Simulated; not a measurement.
# Al-27 fingerprints of the forms of AlH3O3

Method: Kohn–Sham DFT, PBE, plane waves and PAW, scalar-relativistic, 420 eV cutoff. Q(Al-27) = 146.6 mb, I = 5/2. The cells come from the COD and the Materials Project (computed, not necessarily observed phases), with the atoms as given or relaxed (PBE, cell held). Calculated pressures reach 2 GPa in size and forces 0.3 eV/Å in them. Spin–orbit coupling is left out.

**Question.** Rank the structures by their largest Al-27 |C_Q|, smallest first.
A. P-1, 14 atoms in the cell run; Al site: 6 O at 1.90–1.94 Å
B. P1, 14 atoms in the cell run; Al sites: (1) 6 O at 1.88–1.96 Å. (2) 6 O at 1.88–1.96 Å.
C. P2_12_12_1, 28 atoms in the cell run; Al site: 6 O at 1.91–1.96 Å
D. Pnma, 28 atoms in the cell run; Al site: 6 O at 1.88–2.00 Å

**Answer.** A (1.56 MHz), C (2.29 MHz), B (3.52 MHz), D (4.86 MHz).

Time and hardware: 4 timed runs behind this (inputs of 14 to 28 atoms) took 30 to 94 s of wall time each, on one thread of Arm Neoverse V1 or Arm Neoverse V2. The hosts were shared with other jobs. The program was a development build.
